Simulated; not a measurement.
Input for the program (plane-wave DFT, PAW):

```yaml
crystal:
  lattice:
    - [3.4675077811, -6.862e-06, -0.1123102272]
    - [-6.5172e-06, 3.3809896618, 2.71231e-05]
    - [-1.2112083662, 4.31161e-05, 4.9880616007]
  atoms:
    - { symbol: Na, position: [0.8397727272, -0.0355209881, 0.6525510564] }
    - { symbol: Na, position: [0.1793887874, 0.4645640209, 0.2532236789] }
    - { symbol: H, position: [0.5530693736, 0.0989872895, 0.0246312261] }
    - { symbol: H, position: [0.4658545244, 0.5990428104, 0.8811257012] }
    - { symbol: O, position: [0.6711883473, -0.063482214, 0.1847577055] }
    - { symbol: O, position: [0.3480322402, 0.4364090812, 0.7210376319] }
basis:
  ecutwfc: 420
kpoints:
  mp_grid: { grid: [6, 6, 4] }
hamiltonian:
  xc: pbe
  dispersion: d3bj
scf:
  occupations: { method: gaussian, width: 0.02 }
output:
  forces: true
  stress: true
  eigenvalues: true
relax:
  adjacent_minimum: "off"
  f_tol: 0.04
  max_steps: 70
  cell: { stress_tol: 0.2 }
```

Run as
```bash
dft run input.yaml --threads 2 --pin off --max-ram 5120MiB --backend cpu --events-out ev --progress --plain --runs-dir out
```

These are results of DFT PBE+D3(BJ), scalar-relativistic, plane waves, PAW, not measurements.

Abridged output (iterations and final results):

```
SCF iter   1: F=—  HF=-4143.295760 eV  |F-HF|=—  |Δ(HF+E_count)|=         —  Δρ=2.21e-3  dr2=2.16e-3  ethr=1.77e-3  ⟨swp⟩=6.1  Hψ=7357  notcnv=0
SCF iter   2: F=—  HF=-4143.294526 eV  |F-HF|=—  |Δ(HF+E_count)|=   1.23e-3  Δρ=9.23e-4  dr2=1.40e-4  ethr=6.75e-6  ⟨swp⟩=2.0  Hψ=3686  notcnv=0  defer=116
SCF iter   3: F=—  HF=-4143.294330 eV  |F-HF|=—  |Δ(HF+E_count)|=   1.96e-4  Δρ=3.83e-4  dr2=2.31e-5  ethr=4.36e-7  ⟨swp⟩=3.0  Hψ=2978  notcnv=0  defer=116
SCF iter   4: F=—  HF=-4143.294358 eV  |F-HF|=—  |Δ(HF+E_count)|=   2.82e-5  Δρ=1.12e-4  dr2=5.03e-6  ethr=7.23e-8  ⟨swp⟩=2.0  Hψ=2610  notcnv=0  defer=116
SCF iter   5: F=—  HF=-4143.294358 eV  |F-HF|=—  |Δ(HF+E_count)|=   6.73e-7  Δρ=3.20e-5  dr2=3.15e-7  ethr=1.57e-8  ⟨swp⟩=2.0  Hψ=2129  notcnv=0  defer=116
SCF iter   6: F=-4143.294358 eV  HF=-4143.294358 eV  |F-HF|=2.50e-8  |Δ(HF+E_count)|=   2.90e-7  Δρ=7.99e-6  dr2=1.54e-8  ethr=3.13e-10  ⟨swp⟩=8.0  Hψ=7081  notcnv=0
SCF 1 converged in 6 iterations: F = -4143.294358 eV  dr2 = 1.54e-8
relax step   1: F+E_penalty+E_count = -4143.29435794 eV  Δ(F+E_penalty+E_count) = +0.000e0 eV  max|allowed force component| = 1.255e-2 eV/Å  Δτ_max = 0.0000 Å  P = +0.060 GPa  Ω = 58.018 Å³  (6 SCF iters, dr2 threshold 1.00e-7 eV, accepted)
Initial density: handed on by an earlier stage of this run
Initial wavefunctions: pseudopotential atomic-orbital guess (no wavefunctions were taken with the density)
SCF iter   1: F=—  HF=-4143.294349 eV  |F-HF|=—  |Δ(HF+E_count)|=         —  Δρ=1.22e-5  dr2=3.19e-8  ethr=8.74e-8  ⟨swp⟩=4.1  Hψ=12583  notcnv=0
SCF iter   2: F=—  HF=-4143.294358 eV  |F-HF|=—  |Δ(HF+E_count)|=   8.98e-6  Δρ=8.22e-6  dr2=1.90e-8  ethr=9.98e-11  ⟨swp⟩=3.1  Hψ=3878  notcnv=0
SCF iter   3: F=—  HF=-4143.294358 eV  |F-HF|=—  |Δ(HF+E_count)|=   1.03e-8  Δρ=4.87e-6  dr2=4.83e-9  ethr=5.93e-11  ⟨swp⟩=2.3  Hψ=2119  notcnv=0
SCF iter   4: F=—  HF=-4143.294358 eV  |F-HF|=—  |Δ(HF+E_count)|=   1.51e-8  Δρ=2.62e-6  dr2=2.98e-9  ethr=1.51e-11  ⟨swp⟩=2.0  Hψ=2734  notcnv=0
SCF iter   5: F=-4143.294358 eV  HF=-4143.294358 eV  |F-HF|=1.58e-10  |Δ(HF+E_count)|=  2.56e-10  Δρ=6.97e-7  dr2=2.32e-10  ethr=3.00e-12  ⟨swp⟩=3.0  Hψ=5920  notcnv=0
SCF 2 converged in 5 iterations: F = -4143.294358 eV  dr2 = 2.32e-10
SCF converged after 5 iterations
Free energy (F): -4143.294358 eV
Harris-Foulkes:  -4143.294358 eV  (|F-HF|=1.58e-10)
Internal energy: -4143.294358 eV  (E = F + TS)
E sigma→0 (E₀):  -4143.294358 eV
Fermi energy:    4.472202 eV
--- Per-component energies (eV) ---
  E_band       = -458.894017
  E_kinetic    = 623.848751
  E_local      = -3124.959666  (includes V_loc(G=0)·N_el)
  E_nonlocal   = 330.175479
  E_hartree    = 1089.688888
  E_xc         = -246.001597
  E_vxc        = -314.910151  (∫ρ·V_xc dr)
  E_paw        = -843.797001  (= ΣΔE_a)
  E_vpaw       = -152.428576  (= ΣTr[D̂ρ^β])
  E_aug_tail   = 0.002433  (compensation charges beyond the density's cutoff)
  E_ewald      = -1971.370474
  E_disp       = -0.881171  (pairwise vdW)
  E_smearing   =  0.000000  (= −TS)
--- Forces (eV/Å), atoms counted from 1 ---
  atom   1  Na     0.00537251    -0.00511490     0.00317980
  atom   2  Na    -0.00605650    -0.00564727    -0.00306736
  atom   3  H      0.00227353     0.00236898     0.00750389
  atom   4  H      0.00026867     0.00123494    -0.00721745
  atom   5  O     -0.00053774     0.00302572    -0.01259779
  atom   6  O     -0.00132605     0.00412957     0.01208262
--- Stress (GPa, compression-positive) ---
        0.037361      -0.001396       0.000997
       -0.001396       0.116802      -0.001332
        0.000997      -0.001332       0.024948
  P = ⅓ Tr σ = 0.0597 GPa (0.597 kbar)
--- Band table (eV; the first three rows and the last of 76) ---
  k-point 0: bands = ["-46.5993", "-46.5828", "-18.6142", "-18.5209", "-18.5158", "-18.5004", "-18.4691", "-18.4470", "-14.9700", "-13.8678", "-2.3639", "-1.1557", "2.1481", "2.2534", "2.2589", "2.4717", "6.3579", "12.1531", "12.3932", "13.4127", "14.4448", "14.9221"]
  k-point 1: bands = ["-46.5983", "-46.5839", "-18.6069", "-18.5419", "-18.5170", "-18.4987", "-18.4669", "-18.4506", "-14.9054", "-13.9138", "-2.2088", "-1.3041", "1.9384", "2.1306", "2.2469", "2.5315", "7.0685", "10.6608", "12.9273", "14.0409", "14.9329", "15.2950"]
  k-point 2: bands = ["-46.5971", "-46.5850", "-18.5831", "-18.5800", "-18.5188", "-18.4950", "-18.4647", "-18.4550", "-14.8345", "-13.9663", "-1.9347", "-1.5779", "1.7575", "2.0685", "2.1962", "2.5865", "8.1748", "9.3785", "13.0214", "14.2388", "15.5814", "16.0761"]
  k-point 75: bands = ["-46.5865", "-46.5862", "-18.5811", "-18.5810", "-18.5450", "-18.5448", "-18.4943", "-18.4943", "-14.2189", "-14.2180", "-1.9753", "-1.9738", "1.3855", "1.3857", "1.7131", "1.7132", "11.8568", "11.8587", "12.5376", "12.5404", "13.3652", "13.3671"]
--- Relaxed structure (1 steps of the walk, 1 accepted, 1 SCFs on fresh bases) ---
  F+E_penalty+E_count = -4143.29435794 eV   max|allowed force component| = 1.258e-2 eV/Å   (the final SCF, on the basis selected at the relaxed cell)
  cell:  # Å, volume = 58.0182 Å³
    - [3.4675077811, -6.862e-6, -0.1123102272]
    - [-6.5172e-6, 3.3809896618, 2.71231e-5]
    - [-1.2112083662, 4.31161e-5, 4.9880616007]
  atoms:
    - { symbol: Na, position: [0.83977272, -0.03552098, 0.65255105] }
    - { symbol: Na, position: [0.17938878, 0.4645640209, 0.2532236789] }
    - { symbol: H, position: [0.55306937, 0.09898728, 0.0246312261] }
    - { symbol: H, position: [0.4658545244, 0.5990428104, 0.88112570] }
    - { symbol: O, position: [0.67118834, -0.063482214, 0.1847577055] }
    - { symbol: O, position: [0.3480322402, 0.43640908, 0.72103763] }
```

The relaxation met its thresholds.

It took 16 s on 2 threads of Intel(R) Xeon(R) Processor @ 2.50GHz (Skylake/Cascade Lake), on a shared host, peak memory 0.42 GiB.